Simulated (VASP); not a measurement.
Here is a VASP 6.6.1 calculation.

Contents of INCAR:

```
SYSTEM = TaRu
PREC = Accurate ; ENCUT = 520
EDIFF = 1E-6 ; ISMEAR = 0
SIGMA = 0.1 ; LREAL = .False.
LASPH = .True. ; NELM = 100
ALGO = Fast ; ISIF = 2
LWAVE = .False. ; LCHARG = .True.
GGA = PE ; IVDW = 12
LELF = .True. ; LVHAR = .True.
NBANDS = 20
```

The input KPOINTS:

```
regular mesh
0
Gamma
  14 14 12
  0 0 0
```

Contents of POSCAR:

```
TaRu
1.0
    3.0301016904      0.0000000000      0.0000000000
    0.0000000000      3.0301016904      0.0000000000
    0.0000000000      0.0000000000      3.3924510697
Ta Ru
1 1
Direct
    0.5000000000      0.5000000000      0.5000000000
    0.0000000000      0.0000000000      0.0000000000
```

Potentials or basis: VASP PAW PBE potentials, release 64 (Ta_pv, Ru_pv).

Command:

```console
$ cat potpaw_PBE.64/Ta_pv/POTCAR potpaw_PBE.64/Ru_pv/POTCAR > POTCAR
$ mpirun -np 1 vasp_std > vasp.out
```

Q: What does it give for the pressure?

A: 0.1 GPa.

Q: What does it give for the band gap on the k mesh?

A: None (metal or under the smearing width).

Q: Predict the dispersion energy per atom.

A: -0.648 eV.

Caveat: pairwise dispersion overbinds metals, which lowers pressure and volume. Spin-orbit coupling is left out, which matters for the levels of Ta.

Cost: the PBE+D3(BJ) single point behind this (2 atoms in its input) needed 66 s (wall time) on one MPI rank of Intel Xeon 6975P-C (Granite Rapids). The host was shared, so the time is rough.
